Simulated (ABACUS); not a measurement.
CdO (Monteponite):

```
Cd O
1.0
     0.00000    2.34950    2.34950
     2.34950    0.00000    2.34950
     2.34950    2.34950    0.00000
Cd O
1 1
Direct
  0.00000 0.00000 0.00000
  0.50000 0.50000 0.50000
```

```yaml
Program: ABACUS 3.10.1
Task: single point
Functional: PBE
Potentials_or_basis: PseudoDojo NC SR 0.4.1 PBE standard
Cutoff: 1401 eV
Density_cutoff: 5606 eV
Basis: plane waves
k_mesh: 10 × 10 × 10
Occupations: fermi-dirac, width 0.05 eV
Spin: no spin polarisation
```

On this cell: largest force zero by symmetry; band gap on the k mesh none (metal or under the smearing width).

The same run follows on a disturbed copy (atoms moved at random, drawn with an rms of 0.05 Å):

```
Cd O
1.0
     0.00000    2.34950    2.34950
     2.34950    0.00000    2.34950
     2.34950    2.34950    0.00000
Cd O
1 1
Direct
  0.00446 0.99046 0.99858
  0.49245 0.49773 0.50237
```

What does the disturbed cell give?

The energy (extrapolated to zero smearing) moves by +1.1 meV/atom; largest force 0.123 eV/Å; band gap on the k mesh none (metal or under the smearing width).

Forces on the atoms (eV/Å):
```
Cd   0.094 -0.069 -0.040
O   -0.094  0.069  0.040
```

Caveats: this crystal is a semiconductor, whose small gap the functional closes, so the metal is an error of the method (some runs).

Of two timed runs behind this (PBE single point; inputs of 2 atoms), the shorter took 11 s of wall time and the longer 84 s, on 4 MPI ranks of Intel Xeon 6975P-C (Granite Rapids). Launch command: `OMP_NUM_THREADS=1 mpirun -np 4 abacus > log`. The hosts were shared with other jobs, which can slow a run.
